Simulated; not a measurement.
# Mg3Sb2: the gap from level to level

A database entry relaxed whole under r2SCAN at zero pressure (P-3m1, No. 164):

```xyz
5
Lattice="2.2837 3.9555 0.0000 -2.2837 3.9555 0.0000 0.0000 0.0000 7.2454" Properties=species:S:1:pos:R:3 pbc="T T T"
Mg    0.0000    0.0000    0.0000
Sb    0.0000    2.6370    1.6572
Sb    0.0000    5.2740    5.5882
Mg    0.0000    2.6370    4.5907
Mg    0.0000    5.2740    2.6547
```

Single points on this cell with plane-wave PAW DFT (r2SCAN 500 eV, hybrids 420 eV; fermi-dirac occupations of width 0.100 eV; no moments): r2SCAN on a 9×9×5 Γ-centred mesh; r2SCAN with spin-orbit coupling on a 7×7×4 Γ-centred mesh; HSE06 on a 6×6×4 Γ-centred mesh; PBE0 on a 6×6×4 Γ-centred mesh.

How do gap, pressure and charges move from level to level?

The runs give:

```
                          level  gap (eV), or kind  pressure (GPa)  Bader charge of Mg (e)  Bader charge of Sb (e)
                         r2SCAN               0.61             0.0                   +1.57                   -2.36
r2SCAN with spin-orbit coupling               0.49             0.0                   +1.57                   -2.36
                          HSE06               0.68            -0.1                   +1.55                   -2.33
                           PBE0               1.27            -0.2                   +1.56                   -2.33
```

Under r2SCAN the gap is 0.61 eV, over mesh and band path. HSE06 moves it by +0.07 eV and PBE0 by +0.66 eV; PBE0 keeps its exact exchange at long range, which widens the gap over HSE06's by 0.59 eV on their common mesh. Spin-orbit coupling moves the r2SCAN gap by -0.12 eV, which the hybrid values lack.

Caveats: the relaxation kept the start's symmetry; HSE06 is read on its mesh and at the zone's corners, PBE0 on its mesh alone; hybrid pressures are good to a few tenths of a GPa; pressure is positive in compression.

Run times: 5 timed runs behind this (inputs of 5 atoms) took 23 s to 3.2 min of wall time each (median 75 s), on 2 threads of Intel Xeon 6975P-C (Granite Rapids). Launch command: `dft run input.yaml --threads 2 --pin off --max-ram 5632MiB --backend cpu --events-out ev --progress --plain --runs-dir out`. The hosts were shared, so the times are rough. The program was a development build.
